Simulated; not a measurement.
## What DFT gives for CaMg2Bi2

```xyz
5
Lattice="2.3465 4.0642 0.0000 -2.3465 4.0642 0.0000 0.0000 0.0000 7.6198" Properties=species:S:1:pos:R:3 pbc="T T T"
Mg   -0.0002    2.7096    4.7997
Mg    0.0002    5.4188    2.8201
Bi   -0.0002    2.7096    1.8455
Bi    0.0002    5.4188    5.7743
Ca    0.0000    0.0000    0.0000
```

Single point with r2SCAN, no spin polarisation. Cutoff 500 eV, PAW datasets, 6×6×4 Γ-centred k mesh, fermi-dirac filling (width 0.1 eV).

Task: Describe some of the short contacts.

Result: Mg–Bi at 2.88 Å: least valence density 0.17 e/Å³ and ELF 0.11 there, a closed-shell (ionic or weak) contact. Bi–Ca at 3.28 Å: least valence density 0.12 e/Å³ and ELF 0.11 there, a closed-shell (ionic or weak) contact. Mg–Mg at 3.36 Å: least valence density 0.09 e/Å³ and ELF 0.37 there. These are pseudo-fields; inside the PAW spheres they differ from the all-electron ones.

Task: How is the charge shared?

Result: Bader charges in e: Ca +1.42, Mg +1.53, Bi -2.25. In the mean Mg gives up most and Bi takes most.

Task: What does the stress say?

Result: The pressure is 1.6 GPa (compression positive), so with the atoms held at these fractions the cell would first expand.

Task: Metal or insulator? Give the gap.

Result: The gap is 1.07 eV, indirect (the least direct gap found is 1.29 eV).

Task: What is the formation energy?

Result: -0.70 eV an atom against the elements' usual phases (free molecules for gases, crystals otherwise, with no correction for O₂ or N₂), so it is bound against them; other compounds may still compete. Relaxing would lower it.

Task: Where is the largest force?

Result: The largest is on Bi3 (and as large on other atoms): 0.07 eV/Å, components (0.00, 0.00, -0.07). It makes 110° with the line to a nearest neighbour, Mg2 at 2.88 Å.

Origin: a database entry at a rescaled volume. Caveats: no spin-orbit coupling, which can shift this gap by tenths of an eV.

Time and hardware: the run behind this (5 atoms in its input) needed 52 s of wall time on one thread (processor not recorded). The program was a development build.
